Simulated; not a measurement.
# KCoF₃: other elements on the same sites

Method: DFT r2SCAN+U, scalar-relativistic, plane waves, PAW. Run with 500 eV cutoff, 10×10×10 k-mesh, Gaussian smearing of 0.10 eV, collinear spin, U_eff Co 3.32 eV on d shells.

Reference structure (relaxed):

```
CELL_PARAMETERS angstrom
4.04797 0.00000 0.00000
0.00000 4.04797 0.00000
0.00000 0.00000 4.04797
ATOMIC_POSITIONS crystal
K 0.00000 0.00000 0.00000
Co 0.50000 0.50000 0.50000
F 0.00000 0.50000 0.50000
F 0.50000 0.00000 0.50000
F 0.50000 0.50000 0.00000
```

Each substitution replaces an element on all its sites; cell and atoms are then relaxed within the symmetry of the start. The crystals needn't be the stable forms of their compositions. Mesh and smearing follow each crystal's size and gap, and collinear spin was kept, from parallel moments, in KCoF3, CsCoF3, KNiF3, RbCoF3, KMnF3. Gaps are generalised Kohn–Sham gaps over the whole zone.

With moments and this functional the run may sit in a state above the lowest one. Spin-orbit coupling is left out, which matters for the bands and energies of heavy elements.

**Question.** Rank these by volume per atom, smallest first. Some differ by less than 0.5 %, which is a tie at this accuracy.
A. KCoF3 (the start)
B. KNiF3 (Co→Ni)
C. CsCoF3 (K→Cs)
D. KMnF3 (Co→Mn)
E. RbCoF3 (K→Rb)

**Answer.** B (13.07 Å³), A (13.27 Å³), E (13.85 Å³), D (14.92 Å³), C (14.97 Å³).

Cost: 7 of the runs behind this (inputs of 5 atoms) needed 34 s to 2.7 min of wall time each (median 1.7 min), on one thread of Arm Neoverse V1. Launch command: `dft run input.yaml --threads 1 --pin off --max-ram 2560MiB --backend cpu --events-out ev --progress --plain --runs-dir out`. The hosts were shared with other jobs. The program was a development build.
